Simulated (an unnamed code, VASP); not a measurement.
This is a calculation of HgS for VASP 6.6.1.

File POSCAR:

```
HgS
1.0
    0.0000000000      2.9258500000      2.9258500000
    2.9258500000      0.0000000000      2.9258500000
    2.9258500000      2.9258500000      0.0000000000
Hg S
1 1
Direct
    0.0000000000      0.0000000000      0.0000000000
    0.7500000000      0.7500000000      0.7500000000
```

The input INCAR.step1:

```
SYSTEM = HgS
ALGO = Normal
EDIFF = 1E-8
EDIFFG = -0.002
ENCUT = 600
GGA = PS
IBRION = 2
ISIF = 3
ISMEAR = -1
LASPH = .TRUE.
LCHARG = .FALSE.
LREAL = .FALSE.
LWAVE = .FALSE.
NELM = 100
NSW = 40
PREC = Accurate
SIGMA = 0.05
```

INCAR.step2

```
SYSTEM = HgS
ALGO = Normal
EDIFF = 1E-8
ENCUT = 600
GGA = PS
IBRION = 6
ISIF = 3
ISMEAR = -1
LASPH = .TRUE.
LCHARG = .FALSE.
LREAL = .FALSE.
LWAVE = .FALSE.
NELM = 100
NFREE = 2
NSW = 1
POTIM = 0.015
PREC = Accurate
SIGMA = 0.05
```

The input KPOINTS:

```
k-points
0
G
  6 6 6
  0 0 0
```

Potentials or basis: VASP PAW PBE potentials, release 64 (Hg, S).

Run with:

```bash
$ cat potpaw_PBE.64/Hg/POTCAR potpaw_PBE.64/S/POTCAR > POTCAR
$ cp INCAR.step1 INCAR
$ mpirun -np 1 vasp_std > vasp.out
$ cp CONTCAR POSCAR
$ cp INCAR.step2 INCAR
$ mpirun -np 1 vasp_std > vasp.out
```

Question: Translate it to the unnamed code. Potentials there: unnamed-code PAW.

Answer: As run (the cutoff follows the program's own potentials):

input.yaml

```yaml
crystal:
  lattice:
    - [0.0, 2.92585, 2.92585]
    - [2.92585, 0.0, 2.92585]
    - [2.92585, 2.92585, 0.0]
  atoms:
    - { symbol: Hg, position: [0.0, 0.0, 0.0] }
    - { symbol: S, position: [0.75, 0.75, 0.75] }
hamiltonian:
  xc: pbesol
  pseudopotentials: { kind: paw }
kpoints:
  mp_grid: { grid: [6, 6, 6] }
scf:
  occupations: { method: fermi_dirac, width: 0.05 }
output:
  forces: true
  stress: true
elastic:
  mode: relaxed_ion
  stencil: two_point
```

Potentials or basis: unnamed-code PAW.

Command:

```bash
$ dft run input.yaml --threads 2 --pin off --max-ram 5632MiB --backend cpu --events-out ev --progress --plain --runs-dir out
```

Both were run:

|  | VASP | unnamed code | unnamed code less VASP |
| --- | --- | --- | --- |
| elastic constant that differs most (GPa) | 55 | 59 | +4.6 |
| Voigt bulk modulus (GPa) | 60 | 64 | +4.1 |

The two sets of potentials don't hold the same shells in valence.

Caveats: the PAW data sets were made with another functional, which shifts forces and pressure a little (VASP); elastic constants of metals need much finer meshes, so these are rough (unnamed code); the PAW data sets come from PBE, with cores solved anew for the run's functional, which leaves a small shift of forces and pressure (unnamed code). The runs have no spin-orbit coupling, so splittings on Hg are missing.

How long it took:

|  | VASP | unnamed code |
| --- | --- | --- |
| wall time | not given | 22 s |
| run on | 1 core | 2 threads |
| processor | AMD EPYC 7R43 (Zen 3) | Intel Xeon at 2.5 GHz (Skylake/Cascade Lake) |
| launch command | `mpirun -np 1 vasp_std > vasp.out` | `dft run input.yaml --threads 2 --pin off --max-ram 5632MiB --backend cpu --events-out ev --progress --plain --runs-dir out` |

Each time is that of a single run on a shared host, so it is rough. The unnamed code's time covers its whole relaxation, of 5 steps. The unnamed code was a development build. These times show the scale of the cost.
